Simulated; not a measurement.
## YAu: computed properties

Method: DFT PBEsol, scalar-relativistic, plane waves, PAW.

Cutoff 420 eV; k points 12×12×12 on the computed 2-atom cell (Γ-centred); Gaussian smearing, width 0.10 eV; no spin polarisation.

The structure is relaxed at this level of theory with its symmetry kept. Whether it is the stable form of this composition wasn't checked.

```yaml
crystal:
  lattice:
    - [3.54970, 0.00000, 0.00000]
    - [0.00000, 3.54970, 0.00000]
    - [0.00000, 0.00000, 3.54970]
  atoms:
    - { symbol: Y, position: [0.50000, 0.50000, 0.50000] }
    - { symbol: Au, position: [0.00000, 0.00000, 0.00000] }
```

```
Space group                                                       : Pm-3m (No. 221)
Volume per atom                                                   : 22.36 Å³
Formation energy from the elements' standard states (uncorrected) : -0.871 eV/atom
Kohn–Sham band gap                                                : none (metal)
Density of states at the Fermi level                              : 1.08 states/eV per cell
Löwdin character within 0.5 eV of the Fermi level                 : Y 4d 67 %, Au 5d 7 %, unprojected 16 %
Bulk modulus                                                      : 97 GPa
Its pressure derivative                                           : 4.4
Bader charges (e)                                                 : Y (1 in the cell) 1.61, Au (1 in the cell) -1.61
```

Spin-orbit coupling is left out, which matters for the bands of heavy elements.

Timing: 8 of the runs behind this needed 0.79 to 15 s of wall time each (median 2.7 s), on 1 to 4 threads of Arm Neoverse V2 (where recorded). For example: PBEsol single point (5 runs), 2.6 to 15 s each on one thread; PBEsol cell relaxation, 12 s on one thread. The times give a sense of scale, and aren't a controlled comparison. Some hosts were shared with other jobs. The program was a development build.
